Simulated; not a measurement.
# LaP: the relaxed cell by functional

The starting cell is an entry of the Crystallography Open Database (1991):

```
La P
1.0
     0.00000    3.01250    3.01250
     3.01250    0.00000    3.01250
     3.01250    3.01250    0.00000
La P
1 1
Direct
  0.00000 0.00000 0.00000
  0.50000 0.50000 0.50000
```

Atoms and cell were relaxed at zero pressure with plane-wave PAW DFT (one set of PAW datasets, made under PBE, for all functionals; 420 eV, r2SCAN 500 eV; 9×9×9 Γ-centred mesh, fermi-dirac occupations of width 0.100 eV; no spin polarisation, no spin-orbit coupling, no dispersion correction), keeping the symmetry (Fm-3m, No. 225).

Task: Which functional gives the smallest cell, and how wide is the spread?

Result: The relaxed conventional cells:

```csv
functional,a (Å),volume (Å³/atom),formation energy (eV/atom)
LDA,5.938,26.17,-1.551
PBEsol,5.978,26.71,-1.560
PBE,6.053,27.72,-1.594
r2SCAN,6.071,27.97,-1.823
the entry,6.025,27.34,–
```

LDA gives the smallest volume and r2SCAN the largest, 6.8 % more. Against the entry's volume: LDA -4.3 %, PBEsol -2.3 %, PBE +1.4 %, r2SCAN +2.3 %; PBE comes nearest. The formation energies span 0.27 eV an atom, lowest under r2SCAN.

Caveats: each relaxation keeps the start's symmetry, so a distorted cell may lie lower; computed cells are at 0 K with fixed nuclei, while the entry holds thermal expansion, often some tenths of a per cent in volume and more in soft crystals; formation energies are at zero smearing against the elements' usual phases under the same functional, gases as free molecules, uncorrected.

Time and hardware: 5 timed runs behind this (inputs of 2 atoms) took 1.8 to 5.4 s of wall time each (median 2.1 s), on 2 threads of AMD EPYC 9R45 (Zen 5). Launch command: `dft run input.yaml --threads 2 --pin off --max-ram 5632MiB --backend cpu --events-out ev --progress --plain --runs-dir out`. The hosts were shared, so the times are rough. The program was a development build.
